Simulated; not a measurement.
**CuTe under changes of volume**

One of the cells (22.451 Å³/atom); the others are scaled copies at fixed shape and fractional positions:

```
Te Cu
1.0
     3.15500    0.00000    0.00000
     0.00000    4.09200    0.00000
     0.00000    0.00000    6.95600
Te Cu
2 2
Cartesian
  1.5775 2.0460 5.4166
  0.0000 0.0000 1.5394
  1.5775 0.0000 3.8070
  0.0000 2.0460 3.1490
```

```yaml
Program: an electronic-structure code
Functional: PBE
Potentials_or_basis: built-in PAW
Cutoff: "420 eV (not typed: the program's choice for these potentials)"
k_mesh: 8 × 7 × 4
Occupations: fermi-dirac, width 0.05 eV
Spin: no spin polarisation
```

| volume (Å³/atom) | energy over the lowest point (meV/atom) | pressure (GPa) | largest force (eV/Å) |
| --- | --- | --- | --- |
| 21.104 | ? | ? | ? |
| 21.553 | 16.56 | 4.4 | 0.400 |
| 22.002 | 6.62 | 2.7 | 0.197 |
| 22.451 | 1.27 | 1.2 | 0.074 |
| 22.900 | 0.00 | -0.2 | 0.158 |
| 23.349 | 2.36 | -1.4 | 0.314 |
| 23.798 | 7.96 | -2.5 | 0.457 |

Q: What does the run at 21.104 Å³/atom give?

A: Energy over the lowest point 31.64 meV/atom; pressure 6.4 GPa; largest force 0.621 eV/Å.

Worked out: A Birch-Murnaghan fit of order 3 (a polynomial in V^(-2/3)) to the other rows has its minimum at 22.82 Å³/atom with B0 = V·E''(V) = 67 GPa and B' = 4.9 at fixed shape and positions, which overstates the stiffness. It gives 31.65 meV/atom at 21.104 Å³/atom, against the run's 31.64, and -dE/dV = 6.4 GPa, against 6.4.

Energies are extrapolated to zero smearing.

Caveats: this functional lacks dispersion, which binds the layers, so the pressure and a relaxed spacing across them are unreliable.

Time and hardware: 7 timed runs behind this (PBE single point; inputs of 4 atoms) took 6.7 to 10 s of wall time each (median 8.9 s), on 2 threads of Intel Xeon at 2.7 GHz. Launch command: `dft run input.yaml --threads 2 --pin off --max-ram 5120MiB --backend cpu --events-out ev --progress --plain --runs-dir out`. The hosts were shared, and the program was a development build.
